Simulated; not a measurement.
Crystal: CrBr2.

```
CELL_PARAMETERS angstrom
3.74467 -1.83106 0.00000
3.74467 1.83106 0.00000
-0.72685 0.00000 6.46595
ATOMIC_POSITIONS crystal
Br 0.35423 0.35423 0.76677
Br 0.64577 0.64577 0.23323
Cr 0.00000 0.00000 0.00000
```

The cell is a database's computed one.

Base run:

```yaml
Program: an electronic-structure code
Functional: PBEsol
Potentials_or_basis: all-electron LAPW, scalar-relativistic
Cutoff: 250 eV (chosen from the basis error)
Basis_error_allowed: 0.002 eV/atom
k_mesh: 8 × 8 × 4
Occupations: fermi-dirac, width 0.05 eV
Spin: collinear spin, ferromagnetic start
Starting_moments: "[0.0, 0.0, 3.0] μB"
Hubbard_terms: Cr d U = 8 eV
```

Its results: band gap on the k mesh 2.46 eV, indirect (least direct gap 2.63 eV); pressure 1.0 GPa; net moment 4.00 μB per cell; site moments Br -0.08; Cr +3.84 μB; largest force 0.295 eV/Å.

Problem. After a change of settings the same cell gave: band gap on the k mesh 1.19 eV, indirect (least direct gap 1.41 eV); pressure -1.5 GPa; net moment 4.00 μB per cell; site moments Br -0.04; Cr +3.75 μB; largest force 0.225 eV/Å. Which change was it?
A. hubbard terms from Cr d U = 8 eV to Cr d U = 2 eV
B. potentials or basis from all-electron LAPW, scalar-relativistic to all-electron LAPW, inner shells corrected to Dirac's equation; hubbard terms from Cr d U = 8 eV to none
C. potentials or basis from all-electron LAPW, scalar-relativistic to all-electron PAW datasets made for the crystal; hubbard terms from Cr d U = 8 eV to none
D. potentials or basis from all-electron LAPW, scalar-relativistic to all-electron LAPW, non-relativistic; hubbard terms from Cr d U = 8 eV to none

Solution. A.

Caveats: the magnetic state may not be the lowest; U is the effective U less J, on atomic orbitals that reach past the spheres; this functional lacks dispersion, which binds the layers, so the pressure and a relaxed spacing across them are unreliable; the density of states is complete only up to the lowest level of the last band computed.

The runs don't all hold the same shells in valence.

Timing: 8 timed runs behind this (inputs of 3 atoms) needed 39 s to 2.8 min of wall time each (median 59 s), on 4 threads of AMD EPYC 7R43 (Zen 3) or Arm Neoverse V1. Launch command: `dft run input.yaml --threads 4 --pin off --max-ram 12288MiB --backend cpu --events-out ev --progress --plain --runs-dir out`. The hosts were shared, and the program was a development build.
